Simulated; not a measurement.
# Al2Ru: convergence and cost

The task here is to estimate one member of a computed series from the others.

Method: DFT r2SCAN, scalar-relativistic, plane waves, PAW for the base; runs at other levels say so in their headings and inputs.

### The structure to begin with

The structure is tetragonal, space group I4/mmm (No. 139). Conventional cell: a = 3.121 Å, b = 3.121 Å, c = 8.444 Å, α = 90.00°, β = 90.00°, γ = 90.00°. Al (site symmetry 4mm) is surrounded by 5 Ru at 2.58 to 2.88 Å and 5 Al at 2.69 Å. Ru (site symmetry 4/mmm) has 10 Al at 2.58 to 2.88 Å as nearest neighbours.

Structure file:

```
CELL_PARAMETERS angstrom
-1.56042 1.56042 4.22181
1.56042 -1.56042 4.22181
1.56042 1.56042 -4.22181
ATOMIC_POSITIONS crystal
Al 0.65920 0.65920 0.00000
Al 0.34080 0.34080 0.00000
Ru 0.00000 0.00000 0.00000
```

The structure comes from the Materials Project (structure only); it is used as listed.

Set-up of the first run:

File input.yaml:

```yaml
crystal:
  lattice:
    - [-1.56042162, 1.56042162, 4.22180559]
    - [1.56042162, -1.56042162, 4.22180559]
    - [1.56042162, 1.56042162, -4.22180559]
  atoms:
    - { symbol: Al, position: [0.65920219, 0.65920219, 0.0] }
    - { symbol: Al, position: [0.34079781, 0.34079781, 0.0] }
    - { symbol: Ru, position: [0.0, 0.0, 0.0] }
basis:
  ecutwfc: 500
kpoints:
  mp_grid: { grid: [8, 8, 8] }
hamiltonian:
  xc: r2scan
scf:
  occupations: { method: gaussian, width: 0.1 }
output:
  forces: true
  stress: true
  eigenvalues: true
```

Command:

```
dft run input.yaml --threads 1 --pin off --max-ram 2560MiB --backend cpu --events-out ev --progress --plain --runs-dir out
```

Steps of the session up to this table: Probe: one point at the start; The base run; Relaxing with functional LDA; Relaxation, functional: PBEsol; Relaxation, functional: PBE; Relaxing with functional r2SCAN.

One table of the session follows, with a row left open; its other results are not shown here.

It belongs to the step «What the functional of a full relaxation changes». 

```
functional  a (Å)  c (Å)  volume (Å³/atom)
       LDA      ?      ?                 ?
    PBEsol  3.121  8.423             13.68
       PBE  3.150  8.474             14.01
    r2SCAN  3.122  8.445             13.72
```

Estimate the missing values for LDA.

As computed: a (Å): 3.099; c (Å): 8.352; volume (Å³/atom): 13.37. In the column «a (Å)» it is the lowest.

Wall-clock times with 3 atoms in the input, where recorded: r2SCAN single point (2 runs), 3.1 to 20 s each; PBEsol cell relaxation, 32 s; LDA cell relaxation, 38 s; PBE cell relaxation, 41 s; r2SCAN cell relaxation, 65 s. They ran on one thread of Intel Xeon 6975P-C (Granite Rapids). Each time covers all that its run computed. The hosts were shared with other jobs. The program was a development build.
